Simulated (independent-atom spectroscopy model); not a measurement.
## Ba₃Ge₂N₂: photoelectron survey

Material: Ba₃Ge₂N₂, density 5.375 g/cm³ (from a cell in the Crystallography Open Database). Simulated without chemical shifts from Dirac-Slater cross sections, dipole angular factors and TPP-2M paths; analyser transmission is flat. The TPP-2M gap parameter is set to 0, which shortens the paths if the solid is an insulator. At this photon energy non-dipole terms are ignored and TPP-2M is extrapolated. Listed are full shells bound by more than 14 eV, with kinetic energy above 150 eV and area above 1 % of the strongest (a doublet is listed only if both partners pass the cuts on binding and kinetic energy, and then whole if its stronger partner passes 1 %); Auger lines and the 2s levels of N, O and F are left out, and shallow levels are bands in real solids.

Conditions: photon energy 5414.7 eV, 45° between source and analyser.

Peaks as binding energy (eV) (assignment, relative intensity): 14.8 (Ba 5p3/2, 3.5), 17.0 (Ba 5p1/2, 2.0), 30.3 (Ba 5s, 2.4), 89.9 (Ba 4d5/2, 11.8), 92.6 (Ba 4d3/2, 8.4), 120.8 (Ge 3p3/2, 7.1), 124.9 (Ge 3p1/2, 3.9), 178.6 (Ba 4p3/2, 23.7), 180.1 (Ge 3s, 7.5), 192.0 (Ba 4p1/2, 13.3), 253.5 (Ba 4s, 13.1), 401.6 (N 1s, 3.1), 780.5 (Ba 3d5/2, 60.3), 795.7 (Ba 3d3/2, 43.0), 1063.0 (Ba 3p3/2, 100.0), 1137.0 (Ba 3p1/2, 55.2), 1217.0 (Ge 2p3/2, 46.0), 1248.1 (Ge 2p1/2, 24.8), 1293.0 (Ba 3s, 46.4), 1414.6 (Ge 2s, 38.9).

Problem. How do the shares of the listed intensity compare with the atomic fractions?

Solution. Ba: 74.5 % of the intensity, 42.9 % of the atoms; Ge: 24.9 % of the intensity, 28.6 % of the atoms; N: 0.6 % of the intensity, 28.6 % of the atoms. Subshell cross sections and mean free paths differ from peak to peak.
